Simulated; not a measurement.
# BaS (rocksalt): zero-pressure volume and bulk modulus with PBE + D3(BJ)

Aim: take the cell of BaS (rocksalt) to zero pressure with PBE + D3(BJ), then fit an equation of state.

Program: an electronic-structure code. Level of theory: DFT PBE + D3(BJ), scalar-relativistic, plane waves, PAW. These are calculated values, not measurements.

## (1) The system as given

It takes space group Fm-3m (No. 225, cubic). Conventional cell: a = 6.388 Å, b = 6.388 Å, c = 6.388 Å, α = 90.00°, β = 90.00°, γ = 90.00°. Around Ba (site symmetry m-3m) lie 6 S at 3.19 Å. S (site symmetry m-3m) has 6 Ba at 3.19 Å in its first shell of neighbours.

Coordinates:

```cif
data_structure
_symmetry_space_group_name_H-M 'Fm-3m'
_symmetry_Int_Tables_number 225
_cell_length_a 6.3875
_cell_length_b 6.3875
_cell_length_c 6.3875
_cell_angle_alpha 90.000
_cell_angle_beta 90.000
_cell_angle_gamma 90.000
_cell_volume 260.61
loop_
_atom_site_label
_atom_site_type_symbol
_atom_site_symmetry_multiplicity
_atom_site_Wyckoff_symbol
_atom_site_fract_x
_atom_site_fract_y
_atom_site_fract_z
_atom_site_occupancy
Ba1 Ba 4 b 0.50000 0.00000 0.00000 1
S1 S 4 a 0.00000 0.00000 0.00000 1
```

An earlier run on this cell at PBE gave 0.84 GPa at 32.576 Å³/atom (6×6×6 mesh), gap on the mesh 2.21 eV.

## (2) At the given cell

File input.yaml:

```yaml
crystal:
  lattice:
    - [0.0, 3.193750825, 3.193750825]
    - [3.193750825, 0.0, 3.193750825]
    - [3.193750825, 3.193750825, 0.0]
  atoms:
    - { symbol: Ba, position: [0.5, 0.5, 0.5] }
    - { symbol: S, position: [0.0, 0.0, 0.0] }
basis:
  ecutwfc: 420
  ecutrho_ratio: 4
kpoints:
  mp_grid: { grid: [6, 6, 6] }
hamiltonian:
  xc: pbe
  dispersion: d3bj
scf:
  occupations: { method: gaussian, width: 0.05 }
output:
  forces: true
  stress: true
  eigenvalues: true
```

Started as:

```console
> dft run input.yaml --threads 4 --pin off --max-ram 8192MiB --backend cpu --events-out ev --progress --plain --runs-dir out
```

After this run come: A step to a new volume; A step to a new volume; Volume × 0.98 of the new zero; Volume × 1.02 of the new zero; Volume × 0.96 of the new zero; Volume × 1.04 of the new zero.

What does the calculation give? Wanted: V0; B0; gap on the mesh; dispersion energy.

The runs gave:

| quantity | value |
| --- | --- |
| V0 | 32.148 Å³/atom |
| B0 | 45 GPa |
| gap on the mesh | 2.19 eV |
| dispersion energy | -281 meV/atom |
| time in all | 3.3 s |

**Reading.** PBE + D3(BJ) puts the minimum at 32.15 Å³/atom, -1.3 % from the cell given, which stood at 0.8 GPa under PBE, with a bulk modulus of 45 GPa. A measured lattice constant a of BaS is 6.387 Å (quoted in “High temperature equilibrium of 3D and 2D chalcogenide perovskites”, 2022, arxiv:2212.01429); the calculated 6.359 Å misses it by -0.4 %. The calculation is for 0 K without zero-point motion.

**Sources of the measured values.**

Barium sulfide (BaS), rock-salt phase: experimental values

The values concern crystalline BaS in the rock-salt structure (Fm-3m), the stable form at ambient pressure. All except the X-ray emission energy are compiled in reference works and serve as general benchmarks, not as fine tests.

The cubic cell edge is 6.3875 Å at 294.15 K [5]; other compiled values are 6.384 Å [3] and 6.39 Å [4]. Thermal expansion makes the room-temperature edge larger than that of a static lattice at zero kelvin, by roughly 0.01–0.02 Å, and zero-point motion adds a smaller expansion. The compiled density is 4.25 g/cm³ [14], slightly below the value of about 4.3 g/cm³ that the cell edge implies.

The standard enthalpy of formation from the elements is −460.2 kJ/mol at 298 K [7], also compiled as −460 kJ/mol [8] and −460.0 kJ/mol [9]. The standard entropy is 78.2 ± 1.3 J/(K mol) at 298 K [1], with the same central value in a second work [2]. The molar heat capacity Cp is 49.4 J/(K mol) at 298.15 K [12].

At 2 K, the indirect gap from the valence band at Γ to the conduction band at X is 3.806 eV, and the direct gaps are 3.941 eV at X and 5.229 eV at Γ [3]. These are optical energies, probably of excitonic structures, so the corresponding quasiparticle gaps should be somewhat larger. A band gap of 3.78 eV is also compiled [11]. The excitonic absorption edge, read at the point of maximum slope, lies at approximately 4 eV [10]. Exciton binding places such an edge below the corresponding quasiparticle gap, and zero-point motion is expected to lower it further relative to a static-lattice calculation.

For the infrared-active mode, one work gives TO and LO wavenumbers of 158 and 230 cm⁻¹ [6], another 150 and 246 cm⁻¹ from infrared reflection [3]. The LO–TO splitting is thus 72 or 96 cm⁻¹. The static dielectric constant from infrared reflection is 11.3 [3].

In soft X-ray emission at the S L2,3 edge, a feature at about 147.1 ± 0.1 eV is assigned to emission involving bands derived from Ba 5p, after alignment of the measured and calculated energy scales [15]. The sample was commercial 99.7% powder, pressed on carbon tape and handled without air exposure. This is an absolute emission energy, not a depth below the valence band maximum.

Three values call for caution. A doublet splitting of 0.17 eV at the absorption edge is ascribed to the Γ exciton [10], but the edge lies near the direct gap at X, far below that at Γ, so the label is doubtful. An old cohesive energy of 226 kcal/mol, relative to neutral atoms [16], exceeds the roughly 220 kcal/mol implied by the formation enthalpy and usual atomization data. The dielectric constant of 19.27 at 1 MHz [13] is an old value, well above the later 11.3, and is unsuitable as a benchmark.

Sources

[1] a printed reference work, on thermochemical data of barium and beryllium compounds
[2] a printed reference work, on standard thermodynamic properties of inorganic substances
[3] a printed reference work, on optical properties of alkaline earth chalcogenide phosphors
[4] a printed reference work, on common cubic crystal structures and lattice constants
[5] a printed reference work, on lattice parameters of rock-salt type crystals
[6] a printed reference work, on refractive indices and optical phonon modes of crystals
[7] a printed reference work, on standard thermochemical data of inorganic substances
[8] a printed reference work, on thermodynamic functions of common elements and compounds
[9] a printed reference work, on standard thermodynamic data of inorganic compounds
[10] a printed reference work, on vacuum ultraviolet spectra of alkaline-earth sulphides
[11] a printed reference work, on electroluminescence in alkaline earth sulphide phosphors
[12] a printed reference work, on standard thermochemical properties of inorganic substances
[13] a printed reference work, on properties of refractory silicides, sulfides and tellurides
[14] a printed reference work, on physical properties of inorganic compounds
[15] "Satellite-Dominated Sulfur L2,3 X-ray Emission of Alkaline Earth Metal Sulfides" (2023, doi:10.1021/acsomega.2c07228)
[16] a printed reference work, on cohesive energies of ionic crystals

“High temperature equilibrium of 3D and 2D chalcogenide perovskites”, 2022, arxiv:2212.01429 quotes, for a bulk crystal of BaS: lattice constant a 6.387 Å.

Cost: 8 of the runs behind this (inputs of 2 atoms) took 0.46 to 0.47 s of wall time each (median 0.46 s), on 4 threads of Arm Neoverse V1. Of these: PBE single point, 0.46 s. The hosts were shared, so the times are rough. The program was a development build.
